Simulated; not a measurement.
A run of the program:

The input input.yaml:

```yaml
crystal:
  lattice:
    - [0.0, 3.189, 3.189]
    - [3.189, 0.0, 3.189]
    - [3.189, 3.189, 0.0]
  atoms:
    - { symbol: Ge, position: [0.0, 0.0, 0.0] }
    - { symbol: Mg, position: [0.75, 0.75, 0.75] }
    - { symbol: Mg, position: [0.25, 0.25, 0.25] }
kpoints:
  mp_grid: { grid: [7, 7, 7] }
  band_path:
    path:
      - [0.0, 0.0, 0.0]
      - [0.5, 0.0, 0.5]
      - [0.5, 0.25, 0.75]
      - [0.375, 0.375, 0.75]
      - [0.0, 0.0, 0.0]
      - [0.5, 0.5, 0.5]
      - [0.625, 0.25, 0.625]
      - [0.5, 0.25, 0.75]
    npoints: 10
scf:
  occupations: { method: fermi_dirac, width: 0.05 }
hamiltonian:
  xc: pbesol
  pseudopotentials:
    kind: all_electron
    lapw: { basis_error: 0.002 }
    dirac_shells: { Ge: ["3p"] }
output:
  forces: true
  stress: true
  eigenvalues: true
```

Potentials or basis: all-electron LAPW, inner shells corrected to Dirac's equation.

Command:

```bash
$ dft run input.yaml --threads 2 --pin off --max-ram 8192MiB --backend cpu --events-out ev --progress --plain --runs-dir out
```

Hardware: 2 threads of AMD EPYC 7R43 64-Core Processor (Zen 3) (shared host).

Problem. Estimate the wall time of this run.

Solution. Wall time 6.3 s on 2 threads of AMD EPYC 7R43 64-Core Processor (Zen 3), on a shared host, peak memory 0.3 GiB. Counts: scf iterations 7, plane waves 339, k points 20, bands 26.
